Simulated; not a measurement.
What does the program print for the nuclei with this input?

The cell is a Materials Project structure (computed, not necessarily an observed phase).

```yaml
crystal:
  lattice:
    - [5.8866950313, 0.0, 0.0]
    - [-2.9433475156, 5.0980274414, 0.0]
    - [0.0, 0.0, 14.28385677]
  atoms:
    - { symbol: Rb, position: [0.0, 0.0, 0.25] }
    - { symbol: Rb, position: [0.0, 0.0, 0.75] }
    - { symbol: Rb, position: [0.6666666667, 0.3333333333, 0.90451189] }
    - { symbol: Rb, position: [0.3333333333, 0.6666666667, 0.40451189] }
    - { symbol: Rb, position: [0.3333333333, 0.6666666667, 0.09548811] }
    - { symbol: Rb, position: [0.6666666667, 0.3333333333, 0.59548811] }
    - { symbol: Mg, position: [0.6666666667, 0.3333333333, 0.34585807] }
    - { symbol: Mg, position: [0.3333333333, 0.6666666667, 0.84585807] }
    - { symbol: Mg, position: [0.3333333333, 0.6666666667, 0.65414193] }
    - { symbol: Mg, position: [0.6666666667, 0.3333333333, 0.15414193] }
    - { symbol: Mg, position: [0.0, 0.0, 0.0] }
    - { symbol: Mg, position: [0.0, 0.0, 0.5] }
    - { symbol: H, position: [0.95218321, 0.476091605, 0.25] }
    - { symbol: H, position: [0.476091605, 0.95218321, 0.75] }
    - { symbol: H, position: [0.476091605, 0.523908395, 0.75] }
    - { symbol: H, position: [0.523908395, 0.476091605, 0.25] }
    - { symbol: H, position: [0.523908395, 0.04781679, 0.25] }
    - { symbol: H, position: [0.04781679, 0.523908395, 0.75] }
    - { symbol: H, position: [0.833895305, 0.66779061, 0.42015044] }
    - { symbol: H, position: [0.33220939, 0.166104695, 0.42015044] }
    - { symbol: H, position: [0.833895305, 0.166104695, 0.42015044] }
    - { symbol: H, position: [0.166104695, 0.833895305, 0.92015044] }
    - { symbol: H, position: [0.66779061, 0.833895305, 0.57984956] }
    - { symbol: H, position: [0.166104695, 0.33220939, 0.92015044] }
    - { symbol: H, position: [0.33220939, 0.166104695, 0.07984956] }
    - { symbol: H, position: [0.166104695, 0.33220939, 0.57984956] }
    - { symbol: H, position: [0.166104695, 0.833895305, 0.57984956] }
    - { symbol: H, position: [0.833895305, 0.166104695, 0.07984956] }
    - { symbol: H, position: [0.833895305, 0.66779061, 0.07984956] }
    - { symbol: H, position: [0.66779061, 0.833895305, 0.92015044] }
kpoints:
  mp_grid: { grid: [6, 6, 2] }
scf:
  occupations: { method: fermi_dirac, width: 0.02 }
hamiltonian:
  xc: r2scan
  pseudopotentials: { kind: paw }
output:
  forces: true
  stress: true
  populations: true
  efg:
    quadrupole_moments_barn: { Rb: 0.1335, Mg: 0.1994, H: 0.00285783 }
    contact_densities: true
```

```sh
dft run input.yaml --threads 1 --pin off --max-ram 2560MiB --backend cpu --events-out ev --progress --plain --runs-dir out
```

Of the output, the block on the nuclei alone is shown; the set-up, the SCF iterations, energies, forces and stress are cut. One atom of each set with nearly equal values is shown.

```
--- PAW observables at the nuclei: V_zz in 10²¹ V/m², potentials from the cell's mean, atoms counted from 1 ---
  atom   1  Rb V_zz =    +0.698716   η = 0.0000   by run symmetry: allowed   C_q = +2.2555 MHz
            electrostatic potential = -5303.086996 V   contact ρ = 361687.656378 e/Å³
  atom   3  Rb V_zz =    +0.415330   η = 0.0000   by run symmetry: allowed   C_q = +1.3407 MHz
            electrostatic potential = -5303.007250 V   contact ρ = 361687.932088 e/Å³
  atom   7  Mg V_zz =    -0.326671   η = 0.0000   by run symmetry: allowed   C_q = -1.5750 MHz
            electrostatic potential = -1099.840787 V   contact ρ = 7782.771258 e/Å³
  atom  11  Mg V_zz =    +0.155713   η = 0.0000   by run symmetry: allowed   C_q = +0.7508 MHz
            electrostatic potential = -1099.376758 V   contact ρ = 7782.608478 e/Å³
  atom  13  H  V_zz =    -0.251225   η = 0.1309   by run symmetry: allowed   C_q = -0.0174 MHz
            electrostatic potential = -41.403190 V   contact ρ = 2.840885 e/Å³
  atom  19  H  V_zz =    +0.486193   η = 0.0254   by run symmetry: allowed   C_q = +0.0336 MHz
            electrostatic potential = -41.012754 V   contact ρ = 2.814848 e/Å³
```

Without spin–orbit coupling (the program notes it for Rb) the gradients can shift by some per cent, and by up to a factor of two, as the program warns.

Time and hardware: a run of the calculation behind this (30 atoms in its input) needed 57 s of wall time on one thread of Intel Xeon 6975P-C (Granite Rapids), with a peak memory of 1.8 GiB. The host was shared, and the program was a development build.
